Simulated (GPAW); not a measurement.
# TiSe2 (P-3m1) in GPAW: convergence with density grid spacing (A)

Aim: find how far density grid spacing (A) must go before the results for TiSe2 settle, at LDA. This setting moves, with any that are tied to it; all else stays.

The COD entry that gives the cell may itself be a prediction, so a difference from it is no test against experiment.

Program: GPAW 26.7.0. These are calculated values, not measurements. Logs are shortened: lines on timing, memory, paths and dates and some standing lists are left out, and cuts for length are marked. The log counts tension as positive stress, the text compression.

## 1. The structure

It takes space group P-3m1 (No. 164, trigonal). The conventional cell has a = 3.536 Å, b = 3.536 Å, c = 6.004 Å, α = 90.00°, β = 90.00°, γ = 120.00°. Se (site symmetry 3m) has 3 Ti at 2.55 Å as nearest neighbours. Ti (site symmetry -3m) is surrounded by 6 Se at 2.55 Å.

## 2. With density grid spacing (A) 0.24

run.py reads:

```python
from ase.dft.bandgap import bandgap
from ase.io import read, write
from ase.units import GPa
from gpaw import GPAW, PW

atoms = read('POSCAR')

calc = GPAW(mode=PW(600),
            h=0.24,
            xc='LDA',
            kpts={'size': (7, 7, 4), 'gamma': True},
            occupations={'name': 'fermi-dirac', 'width': 0.05},
            nbands=24,
            convergence={'density': 1e-05, 'energy': 1e-05},
            maxiter=100,
            txt='gpaw.txt')
atoms.calc = calc
energy = atoms.get_potential_energy()
forces = atoms.get_forces()
stress = atoms.get_stress()
calc.write('gs.gpw')
write('result.traj', atoms)
print(f'Energy: {energy:.6f} eV')
print('Forces (eV/A):')
print(forces.round(4))
print('Stress (GPa):', (stress / GPa).round(3))
print('Fermi level:', round(calc.get_fermi_level(), 4), 'eV')
print(f'Gap: {bandgap(calc)[0]:.4f} eV, direct: {bandgap(calc, direct=True)[0]:.4f} eV')
```

POSCAR reads:

```
TiSe2
1.0
    3.5360000000      0.0000000000      0.0000000000
   -1.7680000000      3.0622658278      0.0000000000
    0.0000000000      0.0000000000      6.0040000000
Se Ti
2 1
Direct
    0.6666666667      0.3333333333      0.7448000000
    0.3333333333      0.6666666667      0.2552000000
    0.0000000000      0.0000000000      0.0000000000
```

Potentials or basis: the program's PAW data sets (release 1.2.1) made for this functional, pw.

The run is started by

```sh
$ OMP_NUM_THREADS=1 python run.py
```

Run time: 15 s. Hardware: 1 thread of Arm Neoverse V2, shared host; peak memory 0.17 GiB.

Results:

| Property | Result |
| --- | --- |
| Free energy | -19.1893 eV |
| Pressure | -5.0 GPa |
| Largest force | 0.242 eV/Å |
| Band gap on the k mesh | none (metal or under the smearing width) |

## 3. With density grid spacing (A) 0.2

run.py: that of step 2 with these lines changed.

```diff
@@ -8,3 +8,3 @@
 calc = GPAW(mode=PW(600),
-            h=0.24,
+            h=0.2,
             xc='LDA',
```

POSCAR is that of step 2.

Potentials or basis: the program's PAW data sets (release 1.2.1) made for this functional, pw.

The run is started by

```sh
$ OMP_NUM_THREADS=1 python run.py
```

Wall time 19 s (1 thread of Arm Neoverse V2, shared host); peak memory 0.17 GiB.

Results:

- Free energy: -19.1910 eV
- Pressure: -4.8 GPa
- Largest force: 0.242 eV/Å
- Band gap on the k mesh: none (metal or under the smearing width)

## 4. With density grid spacing (A) 0.17

run.py: that of step 3 with these lines changed.

```diff
@@ -8,3 +8,3 @@
 calc = GPAW(mode=PW(600),
-            h=0.2,
+            h=0.17,
             xc='LDA',
```

POSCAR is that of step 3.

The run is started by

```sh
$ OMP_NUM_THREADS=1 python run.py
```

It took 28 s on 1 thread of Arm Neoverse V2, shared host; peak memory 0.18 GiB.

Results:

| Property | Result |
| --- | --- |
| Free energy | -19.1908 eV |
| Pressure | -4.8 GPa |
| Largest force | 0.242 eV/Å |
| Band gap on the k mesh | none (metal or under the smearing width) |

## 5. With density grid spacing (A) 0.15

run.py: that of step 4 with these lines changed.

```diff
@@ -8,3 +8,3 @@
 calc = GPAW(mode=PW(600),
-            h=0.17,
+            h=0.15,
             xc='LDA',
```

POSCAR is that of step 4.

The run is started by

```sh
$ OMP_NUM_THREADS=1 python run.py
```

It took 33 s on 1 thread of Arm Neoverse V2, shared host; peak memory 0.19 GiB.

The run converged. Its results:

| Quantity | Value |
| --- | --- |
| Free energy | -19.1908 eV |
| Pressure | -4.8 GPa |
| Largest force | 0.242 eV/Å |
| Band gap on the k mesh | none (metal or under the smearing width) |

## 6. With density grid spacing (A) 0.13

run.py: that of step 5 with these lines changed.

```diff
@@ -8,3 +8,3 @@
 calc = GPAW(mode=PW(600),
-            h=0.15,
+            h=0.13,
             xc='LDA',
```

POSCAR is that of step 5.

Potentials or basis: the program's PAW data sets (release 1.2.1) made for this functional, pw.

The run is started by

```sh
$ OMP_NUM_THREADS=1 python run.py
```

Run time: 45 s. Hardware: 1 thread of Arm Neoverse V2, shared host; peak memory 0.21 GiB.

The run converged. Its results:

* Free energy: -19.1908 eV
* Pressure: -4.8 GPa
* Largest force: 0.242 eV/Å
* Band gap on the k mesh: none (metal or under the smearing width)

## 7. With density grid spacing (A) 0.11

run.py: that of step 6 with these lines changed.

```diff
@@ -8,3 +8,3 @@
 calc = GPAW(mode=PW(600),
-            h=0.13,
+            h=0.11,
             xc='LDA',
```

POSCAR is that of step 6.

The run is started by

```sh
$ OMP_NUM_THREADS=1 python run.py
```

Run time: 78 s. Hardware: 1 thread of Arm Neoverse V2, shared host; peak memory 0.28 GiB.

The run converged. Its results:

```yaml
Free_energy: -19.1908 eV
Pressure: -4.8 GPa
Largest_force: 0.242 eV/Å
Band_gap_on_the_k_mesh: none (metal or under the smearing width)
```

## 8. With density grid spacing (A) 0.09

run.py: that of step 7 with these lines changed.

```diff
@@ -8,3 +8,3 @@
 calc = GPAW(mode=PW(600),
-            h=0.11,
+            h=0.09,
             xc='LDA',
```

POSCAR is that of step 7.

Potentials or basis: the program's PAW data sets (release 1.2.1) made for this functional, pw.

The run is started by

```sh
$ OMP_NUM_THREADS=1 python run.py
```

gpaw.txt:

```text
__  _  _
 | _ |_)|_||  |
 |__||  | ||/\| - 26.7.0

Input parameters:
  mode=PW(ecut=600.0),
  convergence={'density': 1e-05, 'energy': 1e-05},
  h=0.09,
  kpts=MonkhorstPack(size=(7, 7, 4), gamma=True),
  maxiter=100,
  nbands=24,
  occupations=Occupations(name='fermi-dirac', width=0.05),
  xc=XC(name='LDA')

Diagonalizing LCAO Hamiltonian
Converting LCAO to pw mode

            Se

         Se

       Ti

Atoms  # Å, Bohr magnetons
|   | symbol |         x |        y |        z |    initial magnetic moments |
|---|--------|-----------|----------|----------|-----------------------------|
| 0 |     Se |  1.768000 | 1.020755 | 4.471779 | ( 0.0000,  0.0000,  0.0000) |
| 1 |     Se | -0.000000 | 2.041511 | 1.532221 | ( 0.0000,  0.0000,  0.0000) |
| 2 |     Ti |  0.000000 | 0.000000 | 0.000000 | ( 0.0000,  0.0000,  0.0000) |

Unit cell  # Å
| periodic |         x |        y |        z |  lengths |     angles |
|----------|-----------|----------|----------|----------|------------|
|      yes |  3.536000 | 0.000000 | 0.000000 | 3.536000 |  90.000000 |
|      yes | -1.768000 | 3.062266 | 0.000000 | 3.536000 |  90.000000 |
|      yes |  0.000000 | 0.000000 | 6.004000 | 6.004000 | 120.000000 |

Number of symmetries: 12
Symmetry operations  # r_c * U_cc + t_c -> r_c
|    | kind |            matrix            |
|----|------|------------------------------|
|  0 |  σ   |  1, 1, 0,  0,-1, 0,  0, 0, 1 |
|  1 |  S6  |  1, 1, 0, -1, 0, 0,  0, 0,-1 |
|  2 |  E   |  1, 0, 0,  0, 1, 0,  0, 0, 1 |
|  3 |  C2  |  1, 0, 0, -1,-1, 0,  0, 0,-1 |
|  4 |  C2  |  0, 1, 0,  1, 0, 0,  0, 0,-1 |
|  5 |  C3  |  0, 1, 0, -1,-1, 0,  0, 0, 1 |
|  6 |  S6  |  0,-1, 0,  1, 1, 0,  0, 0,-1 |
|  7 |  σ   |  0,-1, 0, -1, 0, 0,  0, 0, 1 |
|  8 |  σ   | -1, 0, 0,  1, 1, 0,  0, 0, 1 |
|  9 |  i   | -1, 0, 0,  0,-1, 0,  0, 0,-1 |
| 10 |  C3  | -1,-1, 0,  1, 0, 0,  0, 0, 1 |
| 11 |  C2  | -1,-1, 0,  0, 1, 0,  0, 0,-1 |

BZ-sampling:
  Number of BZ points: 196
  Number of IBZ points: 28

  Monkhorst-Pack size: [7, 7, 4]
  Monkhorst-Pack shift: [0.0, 0.0, 0.125]

K-points  # in reciprocal-cell coordinates
|     |                                coordinates |     weight |
|-----|--------------------------------------------|------------|
|   0 | (  0.00000000,   0.00000000,   0.00000000) | 0.00510204 |
|   1 | (  0.00000000,   0.00000000,   0.25000000) | 0.01020408 |
|   2 | (  0.00000000,   0.00000000,   0.50000000) | 0.00510204 |
|   3 | (  0.14285714,   0.00000000,  -0.25000000) | 0.03061224 |
|   4 | (  0.14285714,   0.00000000,   0.00000000) | 0.03061224 |
|   5 | (  0.14285714,   0.00000000,   0.25000000) | 0.03061224 |
|   6 | (  0.14285714,   0.00000000,   0.50000000) | 0.03061224 |
|   7 | (  0.28571429,  -0.14285714,   0.00000000) | 0.03061224 |
|   8 | (  0.28571429,  -0.14285714,   0.25000000) | 0.06122449 |
|   9 | (  0.28571429,  -0.14285714,   0.50000000) | 0.03061224 |
| ... |                                            |            |
|  27 | (  0.42857143,   0.42857143,   0.50000000) | 0.03061224 |

Plane wave coefficients: 2184
Cutoff: 600.0 eV

Spin-components: 1 (collinear spins)
Bands:           24
Projectors:      16
Spin-degeneracy: 2
Datatype:        complex128

Parallelization:
  kpt:    1
  domain: 1
  band:   1

Density:
  Valence electrons: 24.0
  Components: 1
  Grid points: [40 40 70]
  Charge: 0.0  # |e|

Potential:
  Grid points: [40 40 70]

species:
  Se:
    name:    Selenium
    Z:       34.0
    valence: 6
    core:    28
    charge:  0.0  # [|e|]
    compensation charges:
      type: gauss
      rc: 0.27  # [Å]
      lmax: 2
    cutoffs:
      filter: 1.77  # [Å]
      core: 2.67  # [Å]
    projectors
    | kind |    occ | energy [eV] | rcut [Å] |
    |------|--------|-------------|----------|
    |   4s |  2.000 |     -17.472 |    0.847 |
    |   4p |  4.000 |      -6.656 |    1.005 |
    |    s |        |       9.739 |    0.847 |
    |    p |        |      20.555 |    1.005 |
    |    d |        |       0.000 |    0.847 |

    Using partial waves for Se as LCAO basis

  Ti:
    name:    Titanium
    Z:       22.0
    valence: 12
    core:    10
    charge:  0.0  # [|e|]
    compensation charges:
      type: gauss
      rc: 0.38  # [Å]
      lmax: 2
    cutoffs:
      filter: 2.23  # [Å]
      core: 1.02  # [Å]
    projectors
    | kind |    occ | energy [eV] | rcut [Å] |
    |------|--------|-------------|----------|
    |   3s |  2.000 |     -62.257 |    1.270 |
    |   4s |  2.000 |      -4.593 |    1.270 |
    |   3p |  6.000 |     -38.791 |    1.058 |
    |   4p |  0.000 |      -1.536 |    1.058 |
    |   3d |  2.000 |      -4.463 |    1.058 |
    |    d |        |      22.748 |    1.058 |

    Using partial waves for Ti as LCAO basis

Reference energy: -155208.296340  # eV

eigensolver:
  PPCG
  Converge bands: occupied
  niter=2

density mixing:
  MSR1-Mixer
  Pratt-step length: 0.05
  Maximum mixing coefficient: 0.75
  Old densities: 10
  SVD Regularization: 0.005
  Good broyden scale: 1.0
  Trust region scale: 1.0
  Backstep threshold: 4.0
  History deletion threshold: 6.0
  Fourier metric: weight=20.0, sigma=0.015

occupation numbers:
  Fermi-Dirac:
    width: 0.0500  # eV

poisson solver:
  ecut: 4800.0  # eV

xc functional:
  name: None

convergence criteria:
- Maximum integral of absolute [dens]ity change: 1e-05 electrons / valence electron
- Maximum [total energy] change in last 3 cyles: 1e-05 eV / valence electron
- Maximum integral of absolute [eigenst]ate change: 4e-08 eV^2 / valence electron
maximum number of iterations: 100

SCF iterations
|iter     | |      energy | eigst |  dens |
|---------|-|-------------|-------|-------|
|iter:   1| |  -19.593041 | -0.10 |       |
|iter:   2| |  -19.468236 | -2.42 | -1.16 |
|iter:   3| |  -19.220281 | -2.09 | -1.22 |
|iter:   4| |  -19.189157 | -2.67 | -1.50 |
|iter:   5| |  -19.194169 | -3.35 | -1.86 |
|iter:   6| |  -19.186150 | -3.88 | -2.00 |
|iter:   7| |  -19.186129 | -5.41 | -3.06 |
|iter:   8| |  -19.186130c| -6.08 | -3.50 |
|iter:   9| |  -19.186130c| -7.50c| -4.30 |
|iter:  10| |  -19.186130c| -7.92c| -4.94 |
|iter:  11| |  -19.186130c| -8.35c| -5.57c|

Converged in 11 steps
Energy contributions relative to reference atoms: (reference = -155208.296340)

Energy contributions:
  Kinetic:          20.578756
  Coulomb:         -22.125970
  Zero:              0.035468
  External:          0.000000
  Xc:              -17.669744
  Entropy:          -0.009280
  Spinorbit:         0.000000
  ----------------------------
  Free energy:     -19.190770
  Extrapolated:    -19.186130

dipole moment: (-5.662588, -9.807890, -19.229739)  # |e|*Ang

Fermi level: 6.032
Eigenvalues  # (at kpt = [0.000, 0.000, 0.000])
| band index |      eig [eV] | occ [0-2] |
|------------|---------------|-----------|
|          0 |       -50.932 |     2.000 |
|          1 |       -27.483 |     2.000 |
|          2 |       -27.473 |     2.000 |
|          3 |       -27.473 |     2.000 |
|          4 |        -7.943 |     2.000 |
|          5 |        -6.519 |     2.000 |
[... 9 lines left out ...]
|         15 |         9.374 |     0.000 |
|         16 |         9.374 |     0.000 |
|        ... |               |           |
|         23 |        18.414 |     0.000 |

No gap
No difference between direct/indirect transitions

Forces  # eV/Ang
|       x |        y |        z |
|---------|----------|----------|
| 0.00000 | -0.00000 |  0.24209 |  # Se   0
| 0.00000 |  0.00000 | -0.24209 |  # Se   1
| 0.00000 |  0.00000 |  0.00000 |  # Ti   2

Stress tensor  # eV/Ang^3
|        x |         y |         z |
|----------|-----------|-----------|
| 0.032983 | -0.000000 |  0.000000 |
| 0.000000 |  0.032983 | -0.000000 |
| 0.000000 | -0.000000 |  0.024843 |

# Writing to gs.gpw (mode='')
```

Wall time 2 min (1 thread of Arm Neoverse V2, shared host); peak memory 0.36 GiB.

Results:

```yaml
Free_energy: -19.1908 eV
Pressure: -4.8 GPa
Largest_force: 0.242 eV/Å
Band_gap_on_the_k_mesh: none (metal or under the smearing width)
```

## 9. Result

| density grid spacing (A) | energy less the tightest run, at zero smearing (meV/atom) | pressure (GPa) | SCF cycles | CPU time (s) | peak memory (GiB) |
| --- | --- | --- | --- | --- | --- |
| 0.24 | 0.50 | -4.97 | 11 | 15 | 0.17 |
| 0.2 | -0.09 | -4.84 | 11 | 19 | 0.17 |
| 0.17 | 0.00 | -4.85 | 11 | 28 | 0.18 |
| 0.15 | 0.00 | -4.85 | 11 | 33 | 0.19 |
| 0.13 | 0.00 | -4.85 | 11 | 45 | 0.21 |
| 0.11 | 0.00 | -4.85 | 11 | 78 | 0.28 |
| 0.09 | 0.00 | -4.85 | 11 | 120 | 0.36 |

Against the tightest run, the energy stays within 1 meV/atom from 0.24 on; the pressure stays within 0.1 GPa from 0.2 on. The tightest run that finished is the yardstick and may itself not be fully converged.
